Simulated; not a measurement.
**ZrGeTe (P4/nmm): band structure**

Does ZrGeTe (P4/nmm) have a gap, and where are its band edges? The task is a band structure, for ZrGeTe (P4/nmm).

All numbers are computed with an electronic-structure code through its Python package. Level of theory: DFT PBEsol, plane waves, PAW.

## (1) The system

Symmetry: P4/nmm, No. 129, tetragonal system. The conventional cell has a = 3.866 Å, b = 3.866 Å, c = 8.599 Å, α = 90.00°, β = 90.00°, γ = 90.00°. Zr (site symmetry 4mm) is surrounded by 4 Ge at 2.88 Å and 5 Te at 2.93 to 3.26 Å. Ge (site symmetry -4m2) has 4 Ge at 2.73 Å and 4 Zr at 2.88 Å as nearest neighbours. Around Te (site symmetry 4mm) lie 5 Zr at 2.93 to 3.26 Å.

The script holds or builds the structure itself.

## (2) Script

Contents of zrgete.py:

```python
"""Band structure of ZrGeTe."""

import warnings

import dft as az
from ase import Atoms
import matplotlib.pyplot as plt
import numpy as np

warnings.simplefilter("ignore", az.DeckWarning)

atoms = Atoms(
    ["Zr", "Zr", "Ge", "Ge", "Te", "Te"],
    scaled_positions=[
        [0.0, 0.5, 0.249],
        [0.5, 0.0, 0.751],
        [0.0, 0.0, 0.0],
        [0.5, 0.5, 0.0],
        [0.0, 0.5, 0.628],
        [0.5, 0.0, 0.372],
    ],
    cell=[
        [3.866, 0.0, 0.0],
        [0.0, 3.866, 0.0],
        [0.0, 0.0, 8.599],
    ],
    pbc=True,
)
zrgete = az.Crystal.from_ase(atoms)

# high-symmetry points in fractions of the reciprocal vectors
path = [
    ("G", (0.0, 0.0, 0.0)),
    ("X", (0.0, 0.5, 0.0)),
    ("M", (0.5, 0.5, 0.0)),
    ("G", (0.0, 0.0, 0.0)),
    ("Z", (0.0, 0.0, 0.5)),
]
calc = (
    zrgete.calculation()
    .basis(450)
    .functional("PBEsol")
    .occupations("methfessel_paxton")
    .kpoints(spacing=0.27)
    .band_structure([point for _, point in path], intervals=6)
    .scf(extra_bands=6)
    .density_of_states(energy_step=0.2, nscf_kmesh_spacing=0.17)
    .band_table()
)
outcome = calc.run()
r = outcome.report

n_atoms = len(r["lattice"]["sites"])
print("F =", round(r["free_energy_ev"], 4), "eV for", n_atoms, "atoms")
print("E(sigma -> 0) =", round(r["energy_sigma0_ev"], 4), "eV, TS =", round(r["entropy_ts_ev"], 5), "eV")
print("closed by", r["closed_by"], "after", r["n_iterations"], "iterations")

dos = outcome.density_of_states()
energy = np.asarray(dos.energies_ev) - dos.fermi_ev
top = min(levels[-1] for levels in r["eigenvalues_ev"]) - dos.fermi_ev  # the computed bands end here
fig, ax = plt.subplots(figsize=(5, 3.2))
for spin, channel in enumerate(dos.channels):
    ax.plot(energy, (-1) ** spin * np.asarray(channel.g_bin_mean_per_ev), lw=1)
ax.axvline(0, color="k", ls=":")
ax.set(xlim=(-10, min(8, top)), xlabel="E - E_F (eV)", ylabel="states/eV", title="ZrGeTe")
fig.tight_layout()
fig.savefig("dos.png", dpi=100)
print("states below E_F:", round(float(np.interp(0.0, energy, dos.spin_summed_integrated)), 3))

bands = outcome.band_structure()
fermi = bands.fermi_energy_ev
print(f"zero of the bands: {fermi:.3f} eV, the Fermi level found on the SCF mesh")
for spin, channel in enumerate(bands.channels):
    levels = channel.eigenvalues_ev - fermi
    crossing = [b for b in range(levels.shape[1]) if levels[:, b].min() < 0 < levels[:, b].max()]
    print(f"channel {spin}: bands that cross the Fermi level on this path:", [b + 1 for b in crossing] or "none")
    shown = crossing or sorted(np.argsort(np.abs(levels).min(axis=0))[:2])
    for k, row in zip(bands.kpoints_frac, levels[:, shown]):
        print(f"{k[0]:7.3f} {k[1]:7.3f} {k[2]:7.3f}  ", " ".join(f"{e:8.3f}" for e in row))
```

## (3) What the engine is handed

The package turns the script's settings into the engine's input:

```yaml
crystal:
  lattice:
    - [3.866, 0.0, 0.0]
    - [0.0, 3.866, 0.0]
    - [0.0, 0.0, 8.599]
  atoms:
    - { symbol: Zr, position: [0.0, 0.5, 0.24900000000000003] }
    - { symbol: Zr, position: [0.5, 0.0, 0.751] }
    - { symbol: Ge, position: [0.0, 0.0, 0.0] }
    - { symbol: Ge, position: [0.5, 0.5, 0.0] }
    - { symbol: Te, position: [0.0, 0.5, 0.628] }
    - { symbol: Te, position: [0.5, 0.0, 0.372] }
basis:
  ecutwfc: 450.0
kpoints:
  mp_grid:
    kspacing: 0.27
  band_path:
    path:
      - [0.0, 0.0, 0.0]
      - [0.0, 0.5, 0.0]
      - [0.5, 0.5, 0.0]
      - [0.0, 0.0, 0.0]
      - [0.0, 0.0, 0.5]
    npoints: 6
hamiltonian:
  xc: pbesol
scf:
  n_extra_bands: 6
  occupations:
    method: methfessel_paxton
output:
  dos:
    de: 0.2
    nscf_kmesh:
      kspacing: 0.17
  eigenvalues: true
```

## (4) The run

Started as:

```
$ python zrgete.py
```

Output:

```text
F = -30572.5025 eV for 6 atoms
E(sigma -> 0) = -30572.5022 eV, TS = 0.00124 eV
closed by deck_thresholds after 7 iterations
states below E_F: 84.03
zero of the bands: 13.720 eV, the Fermi level found on the SCF mesh
channel 0: bands that cross the Fermi level on this path: [42, 43]
  0.000   0.000   0.000     -0.308   -0.116
  0.000   0.083   0.000     -0.107    0.065
  0.000   0.167   0.000     -0.098    0.456
  0.000   0.250   0.000     -0.258    0.536
  0.000   0.333   0.000     -0.341    0.336
  0.000   0.417   0.000     -0.073   -0.012
  0.000   0.500   0.000     -0.629    0.521
  0.083   0.500   0.000     -1.158    0.985
  0.167   0.500   0.000     -1.648    1.575
  0.250   0.500   0.000     -1.825    1.714
  0.333   0.500   0.000     -1.936    1.902
  0.417   0.500   0.000     -1.998    2.210
  0.500   0.500   0.000     -2.017    2.368
  0.417   0.417   0.000     -1.955    1.996
  0.333   0.333   0.000     -1.720    1.381
  0.250   0.250   0.000     -0.823    0.618
  0.167   0.167   0.000     -0.415    0.392
  0.083   0.083   0.000      0.004    0.213
  0.000   0.000   0.000     -0.308   -0.116
  0.000   0.000   0.083     -0.286   -0.154
  0.000   0.000   0.167     -0.337   -0.226
  0.000   0.000   0.250     -0.669   -0.143
  0.000   0.000   0.333     -1.053   -0.059
  0.000   0.000   0.417     -1.031    0.004
  0.000   0.000   0.500     -1.023    0.028
```

It took 19 s on 1 thread of Arm Neoverse V2, shared host; peak memory 0.58 GiB.

## (5) Size and end state of the run

From the engine's report, whether the script printed it or not:

| item | value |
| --- | --- |
| SCF cycles in all | 7 |
| k-points solved | 20 |
| plane waves | 2789 |
| bands | 48 |
| valence electrons | 84 |
| free energy (eV) | -30572.50250 |
| Fermi level (eV) | 13.720 |
| lowest empty less highest filled level on the mesh, by band count (eV) | -0.126 |

## (6) Band structure

The run's results hold a band table, bands.tsv.

From bands.tsv, the levels nearest the Fermi level at the path's corners, in eV from the Fermi level:

| point | band 39 | band 40 | band 41 | band 42 | band 43 | band 44 | band 45 | band 46 |
| --- | --- | --- | --- | --- | --- | --- | --- | --- |
| Γ | -2.14 | -1.15 | -1.15 | -0.31 | -0.12 | 0.19 | 0.97 | 1.07 |
| X | -1.64 | -1.64 | -0.63 | -0.63 | 0.52 | 0.52 | 1.85 | 1.85 |
| M | -3.45 | -3.45 | -2.02 | -2.02 | 2.37 | 2.37 | 2.44 | 2.44 |
| Γ | -2.14 | -1.15 | -1.15 | -0.31 | -0.12 | 0.19 | 0.97 | 1.07 |
| Z | -2.13 | -1.87 | -1.02 | -1.02 | 0.03 | 0.47 | 1.02 | 1.02 |

## (7) The density of states that the run wrote

From dos.tsv among the run's results, states per cell in windows of 2 eV from the Fermi level (on a coarse mesh the curve is spiky, and it ends where the bands solved end):

| from | to | states |
| --- | --- | --- |
| -10 | -8 | 1.74 |
| -8 | -6 | 1.10 |
| -6 | -4 | 5.70 |
| -4 | -2 | 8.92 |
| -2 | 0 | 5.55 |
| 0 | 2 | 8.37 |
| 2 | 4 | 3.59 |

## (8) Results

| quantity | value |
| --- | --- |
| free energy | -30572.5025 eV (-5095.4171 eV/atom) |
| bands on the path | cross the Fermi level |

Bands cross the Fermi level along the path, so it is a metal at this level. What to keep in mind:
- No spin polarisation was allowed.
- The count of states below the Fermi level is interpolated on the energy grid.
- For a metal this k-point mesh is coarse: on a finer one energies can move by several to tens of meV an atom and pressures by half a GPa or more, differences at one mesh by less.
- Gaps and levels are Kohn-Sham values on a finite set of k-points, without spin-orbit coupling.
- The computed bands are complete only to about 1.4 eV above the Fermi level; beyond that the density of states is undercounted.
